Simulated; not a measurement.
**HfH2: a tetragonal deformation path**

An exercise on one series of results from a longer session: the logs are not shown, and one member is left open.

Computed with an electronic-structure code (DFT r2SCAN, scalar-relativistic, plane waves, PAW, unless a step's input says otherwise).

### Starting point

It takes space group I4/mmm (No. 139, tetragonal). The conventional cell has a = 3.478 Å, b = 3.478 Å, c = 4.361 Å, α = 90.00°, β = 90.00°, γ = 90.00°. Hf (site symmetry 4/mmm) has 8 H at 2.05 Å in its first shell of neighbours. H (site symmetry -4m2) is surrounded by 4 Hf at 2.05 Å.

As a file:

```cif
data_structure
_symmetry_space_group_name_H-M 'I4/mmm'
_symmetry_Int_Tables_number 139
_cell_length_a 3.4780
_cell_length_b 3.4780
_cell_length_c 4.3610
_cell_angle_alpha 90.000
_cell_angle_beta 90.000
_cell_angle_gamma 90.000
_cell_volume 52.75
loop_
_atom_site_label
_atom_site_type_symbol
_atom_site_symmetry_multiplicity
_atom_site_Wyckoff_symbol
_atom_site_fract_x
_atom_site_fract_y
_atom_site_fract_z
_atom_site_occupancy
Hf1 Hf 2 a 0.00000 0.00000 0.00000 1
H1 H 4 d 0.00000 0.50000 0.25000 1
```

No relaxation comes first: the listed cell is the starting point.

### Zero of energy

The reference gives a free energy of -15766.5511 eV, pressure -2.88 GPa, largest force 0.000 eV/Å and gap on the mesh none (metal). It was computed beforehand with the settings of the runs below.

The first run:

At fixed volume and fractional coordinates, lengths along (0.000, 0.000, 1.000) are scaled against those across it; ρ is that ratio over its starting value.

input.yaml

```yaml
crystal:
  lattice:
    - [-1.8358052468, 1.8358052468, 1.9565999653]
    - [1.8358052468, -1.8358052468, 1.9565999653]
    - [1.8358052468, 1.8358052468, -1.9565999653]
  atoms:
    - { symbol: Hf, position: [0.0, 0.0, 0.0] }
    - { symbol: H, position: [0.75, 0.25, 0.5] }
    - { symbol: H, position: [0.25, 0.75, 0.5] }
basis:
  ecutwfc: 500
kpoints:
  mp_grid: { grid: [22, 22, 22] }
hamiltonian:
  xc: r2scan
scf:
  occupations: { method: gaussian, width: 0.15 }
output:
  forces: true
  stress: true
  eigenvalues: true
```

On the command line:

```
$ dft run input.yaml --threads 1 --pin off --max-ram 2560MiB --backend cpu --events-out ev --progress --plain --runs-dir out
```

Steps of the session up to this table: ρ = 0.850; At ρ = 1.200; ρ = 0.920; ρ = 1.100; At ρ = 0.960; At ρ = 1.050; ρ = 0.800; Point ρ = 1.300.

One of the session's tables, all rows but one given; the rest of the session is left out.

It belongs to the step «The scan collected». The scan, with free energies counted from the undisturbed cell:

```
    ρ  ΔE (meV/atom)  pressure (GPa)
0.800           93.3            -5.6
0.850              ?               ?
0.920           10.2            -3.9
0.960            2.0            -3.3
1.000            0.0            -2.9
1.050            3.7            -2.5
1.100            9.5            -2.2
1.200            5.0            -2.3
1.300            1.3            -2.7
```

Estimate the missing values for ρ = 0.850.

Worked estimate for «ΔE (meV/atom)». A straight line through the neighbours (0.800, 93.3) and (0.920, 10.2) gives 93.3 + (10.2 − 93.3) × (0.850 − 0.800) / (0.920 − 0.800) = 58.7; a parabola fitted to 3 rows on both sides gives 48.0.

As computed: ΔE (meV/atom): 45.6; pressure (GPa): -4.9. In «ΔE (meV/atom)» the line misses by +13.1 and the parabola by +2.4.

Timing: 9 of the runs behind this (r2SCAN single point; inputs of 3 atoms) took 35 to 48 s of wall time each (median 40 s), on one thread of Arm Neoverse V2. The hosts were shared, so the times are rough. The program was a development build.
